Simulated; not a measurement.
**SnSeS: an axial (c/a) deformation path**

Aim: for SnSeS, follow an axial (c/a) deformation at fixed volume.

Program: an electronic-structure code. Level of theory: DFT PBE+D3(BJ), scalar-relativistic, plane waves, PAW. These are calculated values, not measurements.

## (1) Starting point

The structure is trigonal, space group P3m1 (No. 156). Conventional cell: a = 3.760 Å, b = 3.760 Å, c = 6.364 Å, α = 90.00°, β = 90.00°, γ = 120.00°. Sn (site symmetry 3m) is surrounded by 3 S at 2.61 Å and 3 Se at 2.69 Å. Around Se (site symmetry 3m) lie 3 Sn at 2.69 Å. S (site symmetry 3m) has 3 Sn at 2.61 Å as nearest neighbours.

As a file:

```
Sn Se S
1.0
     3.76020    0.00000    0.00000
    -1.88010    3.25643    0.00000
     0.00000    0.00000    6.36403
Sn Se S
1 1 1
Direct
  0.33333 0.66667 0.00765
  0.00000 0.00000 0.75771
  0.66667 0.33333 0.23464
```

It goes back to an entry of the Materials Project, which need not be the stable form.

No relaxation comes first: the listed cell is the starting point.

## (2) The undisturbed cell

Contents of input.yaml:

```yaml
crystal:
  lattice:
    - [3.76020271, 0.0, 0.0]
    - [-1.880101355, 3.2564310702, 0.0]
    - [0.0, 0.0, 6.36402501]
  atoms:
    - { symbol: Sn, position: [0.3333333333, 0.6666666667, 0.00764606] }
    - { symbol: Se, position: [0.0, 0.0, 0.7577104] }
    - { symbol: S, position: [0.6666666667, 0.3333333333, 0.23464454] }
basis:
  ecutwfc: 420
kpoints:
  mp_grid: { grid: [9, 9, 6] }
hamiltonian:
  xc: pbe
  dispersion: d3bj
scf:
  occupations: { method: gaussian, width: 0.05 }
output:
  forces: true
  stress: true
  eigenvalues: true
```

Command:

```bash
$ dft run input.yaml --threads 1 --pin off --max-ram 1228MiB --backend cpu --events-out ev --progress --plain --runs-dir out
```

The program printed (excerpt; [...] marks lines left out):

```text
Warning: RAYON_NUM_THREADS=1 ignored (pool sized by the plan → 1); use --threads N
[...]
Pseudopotentials: kind: paw
Pseudopotential: Sn, paw, valence charge 14, recommended cutoff 420 eV (normal), Sn.paw
Pseudopotential: Se, paw, valence charge 16, recommended cutoff 420 eV (normal), Se.paw
Pseudopotential: S, paw, valence charge 6, recommended cutoff 420 eV (normal), S.paw
Functional definition: PBE
[...]
Crystal: 3 atoms, lattice volume = 77.926 Å³
Basis set: ecut = 420 eV, 1533 PW (Γ), exchange–correlation on 54×54×90 points (8 copies of the dense FFT grid, shifted against one another)
Bands: 22, of which v1, the nominal top of the filled ones, is band 18 counted from 1 (17 counted from 0)
Symmetry: 6 space group operations
Space group: P3m1 (ITA 156), of the structure as read, at distance tolerance 4.3e-5 Å
k-points: 62 of 486 (time reversal used)
[...]
SCF iter   1: F=—  HF=-12397.337991 eV  |F-HF|=—  |Δ(HF+E_count)|=         —  Δρ=1.56e-3  dr2=4.23e-3  ethr=1.77e-3  ⟨swp⟩=6.2  Hψ=6723  notcnv=0
[...]
SCF iter   6: F=-12397.336549 eV  HF=-12397.336549 eV  |F-HF|=6.95e-8  |Δ(HF+E_count)|=   3.98e-7  Δρ=6.98e-6  dr2=4.99e-8  ethr=2.78e-10  ⟨swp⟩=6.0  Hψ=5782  notcnv=0
[...]
SCF converged after 6 iterations
Free energy (F): -12397.336549 eV
[...]
E sigma→0 (E₀):  -12397.336549 eV
Fermi energy:    6.929576 eV
[...]
--- Forces (eV/Å), atoms counted from 1 ---
  atom   1  Sn    -0.00000000    -0.00000000     0.03409691
  atom   2  Se     0.00000000    -0.00000000    -0.26960330
  atom   3  S      0.00000000     0.00000000     0.23553730
[...]
--- Stress (GPa, compression-positive) ---
       -0.189905       0.000000       0.000000
        0.000000      -0.189905       0.000000
        0.000000       0.000000       0.166928
  P = ⅓ Tr σ = -0.0710 GPa (-0.710 kbar)
--- Band table (eV; the first three rows and the last of 62) ---
  k-point 0: bands = ["-40.1105", "-40.1105", "-40.0873", "-40.0873", "-40.0780", "-14.6816", "-14.6816", "-14.6466", "-14.6283", "-14.6283", "-7.2405", "-5.5403", "0.7657", "5.5008", "5.5008", "6.1180", "6.3900", "6.3900", "7.7948", "9.7473", "11.3436", "11.3436"]
[...]
```

It took 13 s on 1 thread of an Arm CPU, shared host; peak memory 0.42 GiB.

The reference gives a free energy of -12397.3365 eV, pressure -0.07 GPa, largest force 0.270 eV/Å and gap on the mesh 0.99 eV.

## (3) The scan: an axial (c/a) deformation path

At fixed volume and fractional coordinates, lengths along (0.000, 0.000, 1.000) are scaled against those across it; ρ is that ratio over its starting value.

## (4) Point ρ = 0.850

Changes to input.yaml since step 2:

```diff
@@ -2,5 +2,5 @@
   lattice:
-    - [3.76020271, 0.0, 0.0]
-    - [-1.880101355, 3.2564310702, 0.0]
-    - [0.0, 0.0, 6.36402501]
+    - [3.9695226361, 0.0, 0.0]
+    - [-1.9847613181, 3.4377074438, 0.0]
+    - [0.0, 0.0, 5.7105485502]
   atoms:
```

Command:

```bash
$ dft run input.yaml --threads 1 --pin off --max-ram 1228MiB --backend cpu --events-out ev --progress --plain --runs-dir out
```

The program printed (excerpt; [...] marks lines left out):

```text
Warning: RAYON_NUM_THREADS=1 ignored (pool sized by the plan → 1); use --threads N
[...]
[... 5 set-up lines as earlier in the session ...]
[...]
Crystal: 3 atoms, lattice volume = 77.926 Å³
Basis set: ecut = 420 eV, 1543 PW (Γ), exchange–correlation on 54×54×80 points (8 copies of the dense FFT grid, shifted against one another)
Bands: 22, of which v1, the nominal top of the filled ones, is band 18 counted from 1 (17 counted from 0)
[... 2 set-up lines as earlier in the session ...]
k-points: 62 of 486 (time reversal used)
[...]
SCF iter   1: F=—  HF=-12397.118143 eV  |F-HF|=—  |Δ(HF+E_count)|=         —  Δρ=1.73e-3  dr2=3.11e-3  ethr=1.77e-3  ⟨swp⟩=6.2  Hψ=6788  notcnv=0
[...]
SCF iter   7: F=-12397.116916 eV  HF=-12397.116916 eV  |F-HF|=1.90e-8  |Δ(HF+E_count)|=   3.52e-7  Δρ=3.34e-6  dr2=1.70e-8  ethr=2.78e-10  ⟨swp⟩=5.7  Hψ=5580  notcnv=0
[...]
SCF converged after 7 iterations
Free energy (F): -12397.116916 eV
[...]
E sigma→0 (E₀):  -12397.116916 eV
Entropy (-TS):   -0.000001 eV (-0.000 meV/atom)
Fermi energy:    7.049459 eV
[...]
--- Forces (eV/Å), atoms counted from 1 ---
  atom   1  Sn    -0.00000000     0.00000000     0.16124532
  atom   2  Se     0.00000000     0.00000000    -0.93711773
  atom   3  S     -0.00000000    -0.00000000     0.77589145
[...]
--- Stress (GPa, compression-positive) ---
       -3.334727       0.000000      -0.000000
        0.000000      -3.334727      -0.000000
       -0.000000      -0.000000       3.506010
  P = ⅓ Tr σ = -1.0545 GPa (-10.545 kbar)
--- Band table (eV; the first three rows and the last of 62) ---
[... band rows left out ...]
[...]
```

It took 12 s on 1 thread of an Arm CPU, shared host; peak memory 0.41 GiB.

## (5) Point ρ = 1.200

Changes to input.yaml since step 4:

```diff
@@ -2,5 +2,5 @@
   lattice:
-    - [3.9695226361, 0.0, 0.0]
-    - [-1.9847613181, 3.4377074438, 0.0]
-    - [0.0, 0.0, 5.7105485502]
+    - [3.538486226, 0.0, 0.0]
+    - [-1.769243113, 3.0644189626, 0.0]
+    - [0.0, 0.0, 7.1865321877]
   atoms:
```

Command:

```bash
$ dft run input.yaml --threads 1 --pin off --max-ram 1228MiB --backend cpu --events-out ev --progress --plain --runs-dir out
```

The program printed (excerpt; [...] marks lines left out):

```text
Warning: RAYON_NUM_THREADS=1 ignored (pool sized by the plan → 1); use --threads N
[...]
[... 5 set-up lines as earlier in the session ...]
[...]
Crystal: 3 atoms, lattice volume = 77.926 Å³
Basis set: ecut = 420 eV, 1519 PW (Γ), exchange–correlation on 48×48×100 points (8 copies of the dense FFT grid, shifted against one another)
Bands: 22, of which v1, the nominal top of the filled ones, is band 18 counted from 1 (17 counted from 0)
[... 2 set-up lines as earlier in the session ...]
k-points: 62 of 486 (time reversal used)
[...]
SCF iter   1: F=—  HF=-12396.949932 eV  |F-HF|=—  |Δ(HF+E_count)|=         —  Δρ=2.23e-3  dr2=9.38e-3  ethr=1.77e-3  ⟨swp⟩=6.2  Hψ=6664  notcnv=0
[...]
SCF iter   6: F=-12396.948120 eV  HF=-12396.948120 eV  |F-HF|=7.09e-10  |Δ(HF+E_count)|=   5.85e-8  Δρ=3.38e-6  dr2=9.04e-9  ethr=2.78e-10  ⟨swp⟩=5.1  Hψ=5605  notcnv=0
[...]
SCF converged after 6 iterations
Free energy (F): -12396.948120 eV
[...]
E sigma→0 (E₀):  -12396.947505 eV
Entropy (-TS):   -0.001230 eV (-0.410 meV/atom)
Fermi energy:    7.269875 eV
[...]
--- Forces (eV/Å), atoms counted from 1 ---
  atom   1  Sn     0.00000000    -0.00000000     0.05981927
  atom   2  Se    -0.00000000     0.00000000     0.93504888
  atom   3  S      0.00000000     0.00000000    -0.99487032
[...]
--- Stress (GPa, compression-positive) ---
        5.640799       0.000000       0.000000
       -0.000000       5.640799       0.000000
       -0.000000      -0.000000      -8.543954
  P = ⅓ Tr σ = 0.9125 GPa (9.125 kbar)
--- Band table (eV; the first three rows and the last of 62) ---
[... band rows left out ...]
[...]
```

Run time: 10 s. Hardware: 1 thread of an Arm CPU, shared host; peak memory 0.37 GiB.

## (6) At ρ = 0.920

Changes to input.yaml since step 5:

```diff
@@ -2,5 +2,5 @@
   lattice:
-    - [3.538486226, 0.0, 0.0]
-    - [-1.769243113, 3.0644189626, 0.0]
-    - [0.0, 0.0, 7.1865321877]
+    - [3.8661792205, 0.0, 0.0]
+    - [-1.9330896102, 3.3482094205, 0.0]
+    - [0.0, 0.0, 6.0199159721]
   atoms:
```

Command:

```bash
$ dft run input.yaml --threads 1 --pin off --max-ram 1228MiB --backend cpu --events-out ev --progress --plain --runs-dir out
```

The program printed (excerpt; [...] marks lines left out):

```text
Warning: RAYON_NUM_THREADS=1 ignored (pool sized by the plan → 1); use --threads N
[...]
[... 5 set-up lines as earlier in the session ...]
[...]
Crystal: 3 atoms, lattice volume = 77.926 Å³
Basis set: ecut = 420 eV, 1509 PW (Γ), exchange–correlation on 54×54×90 points (8 copies of the dense FFT grid, shifted against one another)
Bands: 22, of which v1, the nominal top of the filled ones, is band 18 counted from 1 (17 counted from 0)
[... 2 set-up lines as earlier in the session ...]
k-points: 62 of 486 (time reversal used)
[...]
SCF iter   1: F=—  HF=-12397.267442 eV  |F-HF|=—  |Δ(HF+E_count)|=         —  Δρ=1.50e-3  dr2=3.04e-3  ethr=1.77e-3  ⟨swp⟩=6.2  Hψ=6783  notcnv=0
[...]
SCF iter   7: F=-12397.266300 eV  HF=-12397.266300 eV  |F-HF|=6.54e-9  |Δ(HF+E_count)|=   2.09e-7  Δρ=2.46e-6  dr2=8.56e-9  ethr=2.78e-10  ⟨swp⟩=5.1  Hψ=5292  notcnv=0
[...]
SCF converged after 7 iterations
Free energy (F): -12397.266300 eV
[...]
E sigma→0 (E₀):  -12397.266300 eV
Fermi energy:    7.011709 eV
[...]
--- Forces (eV/Å), atoms counted from 1 ---
  atom   1  Sn    -0.00000000    -0.00000000     0.10057708
  atom   2  Se     0.00000000     0.00000000    -0.69325633
  atom   3  S      0.00000000    -0.00000000     0.59268954
[...]
--- Stress (GPa, compression-positive) ---
       -2.028268      -0.000000      -0.000000
       -0.000000      -2.028268      -0.000000
        0.000000       0.000000       2.507330
  P = ⅓ Tr σ = -0.5164 GPa (-5.164 kbar)
--- Band table (eV; the first three rows and the last of 62) ---
[... band rows left out ...]
[...]
```

Wall time 16 s (1 thread of an Arm CPU, shared host); peak memory 0.42 GiB.

## (7) ρ = 1.100

Changes to input.yaml since step 6:

```diff
@@ -2,5 +2,5 @@
   lattice:
-    - [3.8661792205, 0.0, 0.0]
-    - [-1.9330896102, 3.3482094205, 0.0]
-    - [0.0, 0.0, 6.0199159721]
+    - [3.6426185622, 0.0, 0.0]
+    - [-1.8213092811, 3.1546002112, 0.0]
+    - [0.0, 0.0, 6.7815192855]
   atoms:
```

Command:

```bash
$ dft run input.yaml --threads 1 --pin off --max-ram 1228MiB --backend cpu --events-out ev --progress --plain --runs-dir out
```

The program printed (excerpt; [...] marks lines left out):

```text
[...]
SCF converged after 6 iterations
Free energy (F): -12397.245404 eV
[...]
E sigma→0 (E₀):  -12397.245404 eV
Fermi energy:    7.108132 eV
[...]
--- Forces (eV/Å), atoms counted from 1 ---
  atom   1  Sn     0.00000000    -0.00000000    -0.03981426
  atom   2  Se     0.00000000    -0.00000000     0.39220416
  atom   3  S     -0.00000000     0.00000000    -0.35235162
[...]
--- Stress (GPa, compression-positive) ---
        2.583596       0.000000       0.000000
        0.000000       2.583596       0.000000
        0.000000       0.000000      -4.057957
  P = ⅓ Tr σ = 0.3697 GPa (3.697 kbar)
--- Band table (eV; the first three rows and the last of 62) ---
  k-point 0: bands = ["-40.0990", "-40.0967", "-40.0967", "-40.0849", "-40.0849", "-14.6763", "-14.6763", "-14.6206", "-14.6001", "-14.6001", "-7.3089", "-5.7861", "0.3780", "5.4845", "5.8202", "5.8202", "6.8439", "6.8439", "8.0928", "10.3089", "11.7388", "11.7388"]
[...]
```

Wall time 13 s (1 thread of an Arm CPU, shared host); peak memory 0.41 GiB.

## (8) Results of the scan

The scan, with free energies counted from the undisturbed cell:

```csv
ρ,ΔE (meV/atom),pressure (GPa),gap on the mesh (eV),space group
0.850,73.2,-1.1,0.24,P3m1
0.920,23.4,-0.5,0.82,P3m1
1.000,0.0,-0.1,0.99,P3m1
1.100,30.4,0.4,0.48,P3m1
1.200,129.5,0.9,0.00,P3m1
```

Where the gap reads zero, the mesh chosen for the insulator is on the coarse side.

## (9) Outcome

| quantity | value |
| --- | --- |
| highest point | 129.5 meV/atom at ρ = 1.200 |

In words: The undisturbed cell stays the lowest of the sampled points. No sampled point inside the path is a dip, apart from those named. The gap on the mesh, 0.99 eV at the start, reads zero at ρ = 1.200.
